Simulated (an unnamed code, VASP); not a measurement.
Two plane-wave programs on TiNi

Contents of run.py:

```python
from ase import Atoms
from ase.calculators.vasp import Vasp
from ase.dft.bandgap import bandgap

atoms = Atoms(
    ['Ni', 'Ti'],
    cell=[[2.98806613, 0.0, 0.0], [0.0, 2.98806613, 0.0], [0.0, 0.0, 2.98806613]],
    scaled_positions=[[0.0, 0.0, 0.0], [0.5, 0.5, 0.5]],
    pbc=True,
)
atoms.set_initial_magnetic_moments([1.0, 1.0])
calc = Vasp(
    directory='calc',
    xc='pbe',
    pp='PBE',
    setups='materialsproject',
    prec='Accurate',
    encut=520,
    ediff=1e-06,
    ismear=0,
    sigma=0.02,
    lreal=False,
    lasph=True,
    nelm=150,
    algo='Fast',
    isif=2,
    lwave=False,
    lcharg=False,
    ispin=2,
    lorbit=11,
    lmaxmix=4,
    kpts=[9, 9, 9],
    gamma=True,
    nbands=24,
)
atoms.calc = calc

print('energy (eV):', atoms.get_potential_energy())
print('free energy (eV):', atoms.get_potential_energy(force_consistent=True))
print('forces (eV/A):')
print(atoms.get_forces())
print('stress (eV/A^3, Voigt):', atoms.get_stress())
print('Fermi level (eV):', calc.get_fermi_level())
print('moment (muB):', atoms.get_magnetic_moment())
print('site moments (muB):', atoms.get_magnetic_moments())
gap, top, bottom = bandgap(calc)
print('band gap (eV):', gap, 'from (spin, k, band)', top, 'to', bottom)
```

input.yaml

```yaml
crystal:
  lattice:
    - [2.98806613, 0.0, 0.0]
    - [0.0, 2.98806613, 0.0]
    - [0.0, 0.0, 2.98806613]
  atoms:
    - { symbol: Ni, position: [0.0, 0.0, 0.0], spin: 1.0 }
    - { symbol: Ti, position: [0.5, 0.5, 0.5], spin: 1.0 }
hamiltonian:
  xc: pbe
  pseudopotentials: { kind: paw }
magnetization:
  spin_polarized: true
kpoints:
  mp_grid: { grid: [9, 9, 9] }
scf:
  occupations: { method: gaussian, width: 0.02 }
output:
  forces: true
  stress: true
  eigenvalues: true
```

The cell comes from a database or a generator and needn't be the stable form of this composition.

Alike in both runs: task single point; functional PBE; k mesh 9 × 9 × 9; occupations gaussian, width 0.02 eV; collinear spin, ferromagnetic start.

|  | VASP | unnamed code |
| --- | --- | --- |
| version | VASP 6.6.1 | unnamed code |
| potentials or method | VASP PAW PBE potentials, release 64 (Ni_pv, Ti_pv) | unnamed-code PAW |
| plane-wave cutoff (eV) | 520 | 420 |
| valence electrons in the cell | 26 | 30 |

The unnamed code gave:

| Item | Value |
| --- | --- |
| gap on the k mesh at the Fermi level (eV) | none |
| pressure (GPa) | 3.9 |
| net moment per atom (μB) | 0.18 |
| size of the moment on the site where the two differ most (μB) | 0.14 |

Question: What did VASP give for the same quantities?

Answer: gap on the k mesh at the Fermi level (eV): none; pressure (GPa): 2.8; net moment per atom (μB): 0.18; size of the moment on the site where the two differ most (μB): 0.16.

Site moments also hang on the region over which each program counts them. A gap of «none» marks a metal or a gap that the smearing closes. The two sets of potentials don't hold the same shells in valence.

Cost of the runs:

|  | VASP | unnamed code |
| --- | --- | --- |
| wall time | not given | 2.2 s |
| run on | 1 core | 2 threads |
| processor | Intel Xeon 6975P-C (Granite Rapids) | Intel Xeon Platinum 8175M (Skylake/Cascade Lake) |
| launch command | `python run.py` | `dft run input.yaml --threads 2 --pin off --max-ram 5632MiB --backend cpu --events-out ev --progress --plain --runs-dir out` |

Each run was timed once on a shared host, so it is rough. A time includes anything else that the run computed. The unnamed code was a development build. These times show the scale of the cost.
